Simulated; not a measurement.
IF₃: competing structures

Theory: DFT PBE, scalar-relativistic, plane waves, PAW. Settings: cutoff 420 eV, Γ-centred meshes no coarser than 0.19 Å⁻¹ for metals and 0.3 Å⁻¹ for insulators (2π included), Gaussian smearing.

Temperature and zero-point effects are left out. Larger cells and other orderings weren't all tried, so the list isn't exhaustive. For metals, differences of a few meV/atom aren't resolved. No dispersion correction is applied, so the spacing between layers, chains or molecules is poorly fixed, and with it the volume and density (IF3 Pnma). Spin–orbit coupling is left out. No run is spin-polarised.

| # | started from | space group | atoms | V (Å³/atom) | ΔE (meV/atom) | gap on mesh (eV) |
| --- | --- | --- | --- | --- | --- | --- |
| 1 | database cell | Pnma (No. 62) | 16 | 19.6 | 0 | 2.29 |
| 2 | ReO3 type | Pm-3m (No. 221) | 4 | 23.5 | 312 | 0.00 |
| 3 | AlF3 type, changed | R-3m (No. 166) | 4 | 23.5 | 316 | 0.00 |
| 4 | TiAl3 (D0_22) type | I4/mmm (No. 139) | 4 | 12.5 | 805 | 0.00 |
| 5 | Cu3Au (L1_2) type | Pm-3m (No. 221) | 4 | 12.3 | 819 | 0.00 |
| 6 | BiF3 (D0_3) type | Fm-3m (No. 225) | 4 | 12.8 | 898 | 0.00 |

The lowest structure: Space group Pnma (No. 62), orthorhombic, a = 9.630 Å, b = 6.792 Å, c = 4.806 Å. I has 3 F at 1.91–2.01 Å; F on Wyckoff site c (4 atoms of the primitive cell) has 1 I at 1.91 Å; around F on Wyckoff site d (8 atoms of the primitive cell) lie 1 I at 2.01 Å. Its energy against the elements is -1.325 eV/atom. Energies over the elements count from the lowest elemental structures computed at the same level (F₂ as a molecule), with no empirical corrections.

```cif
data_structure
_symmetry_space_group_name_H-M 'Pnma'
_symmetry_Int_Tables_number 62
_cell_length_a 9.6297
_cell_length_b 6.7918
_cell_length_c 4.8057
_cell_angle_alpha 90.000
_cell_angle_beta 90.000
_cell_angle_gamma 90.000
_cell_volume 314.31
loop_
_atom_site_label
_atom_site_type_symbol
_atom_site_symmetry_multiplicity
_atom_site_Wyckoff_symbol
_atom_site_fract_x
_atom_site_fract_y
_atom_site_fract_z
_atom_site_occupancy
I1 I 4 c 0.19104 0.75000 0.53630 1
F1 F 4 c 0.07461 0.75000 0.85772 1
F2 F 8 d 0.67332 0.45755 0.90425 1
```

The second: Space group Pm-3m (No. 221), cubic, a = 4.550 Å. I is coordinated by 6 F at 2.27 Å; F is coordinated by 2 I at 2.27 Å.

Run times: 10 of the runs behind this (inputs of 2 to 16 atoms) took 3.8 s to 3.5 min of wall time each (median 19 s), on 1 to 4 threads of Arm Neoverse V1 or Intel Xeon 6975P-C (Granite Rapids), where recorded. For example: PBE relaxation (2 atoms), 25 s on one thread; PBE cell relaxation (7 runs, 4 to 16 atoms), 5.6 s to 3.5 min each on 1 to 4 threads. Launch command of the longest: `dft run input.yaml --threads 1 --pin off --max-ram 2560MiB --backend cpu --events-out ev --progress --plain --runs-dir out`. The times give a sense of scale, and aren't a controlled comparison. Some hosts were shared, so the times are rough. The program was a development build.
